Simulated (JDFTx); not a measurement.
# CsBr under changes of volume

One of the cells (49.070 Å³/atom); the others are scaled copies at fixed shape and fractional positions:

```
Cs Br
1.0
     0.00000    3.66104    3.66104
     3.66104    0.00000    3.66104
     3.66104    3.66104    0.00000
Cs Br
1 1
Direct
  0.00000 0.00000 0.00000
  0.50000 0.50000 0.50000
```

The cell comes from a database or a generator and needn't be the stable form of this composition.

```yaml
Program: JDFTx 1.7.0 (patched build)
Functional: PBE
Potentials_or_basis: PseudoDojo-SR-PBE-0.5-standard
Cutoff: 680 eV
Density_cutoff: 2721 eV
k_mesh: 6 × 6 × 6
Occupations: fermi-dirac, width 0.05 eV
Spin: no spin polarisation
```

```csv
volume (Å³/atom),energy over the lowest point (meV/atom),pressure (GPa),gap on the mesh (eV)
46.125,13.87,1.1,4.50
47.107,7.84,0.8,4.44
48.088,3.65,0.5,4.39
49.070,1.10,0.3,4.34
50.051,0.00,0.1,4.29
51.032,0.19,-0.1,4.24
52.014,?,?,?
```

Question: What does the run at 52.014 Å³/atom give?

Answer: Energy over the lowest point 1.52 meV/atom; pressure -0.3 GPa; gap on the mesh 4.20 eV.

Worked out: A Birch-Murnaghan fit of order 3 (a polynomial in V^(-2/3)) to the other rows has its minimum at 50.38 Å³/atom with B0 = V·E''(V) = 10.4 GPa and B' = 5.1. It gives 1.53 meV/atom at 52.014 Å³/atom, against the run's 1.52, and -dE/dV = -0.3 GPa, against -0.3. A straight line through the other rows of the gap, of slope -2.54 eV per unit of ln V (its deformation potential), extrapolates to 4.19 eV, against the run's 4.20.

Energies are extrapolated to zero smearing.

Caveats: the empty levels aren't tightly converged; spin-orbit coupling is left out, which moves the levels of the heavy elements.

Time and hardware: 7 timed runs behind this (PBE equation of state; inputs of 2 atoms) took 69 to 72 s of wall time each (median 70 s), on one thread of Arm Neoverse V2. Launch command: `jdftx -c 1 -i CsBr.in -o CsBr.out`. The hosts were shared with other jobs, which can slow a run.
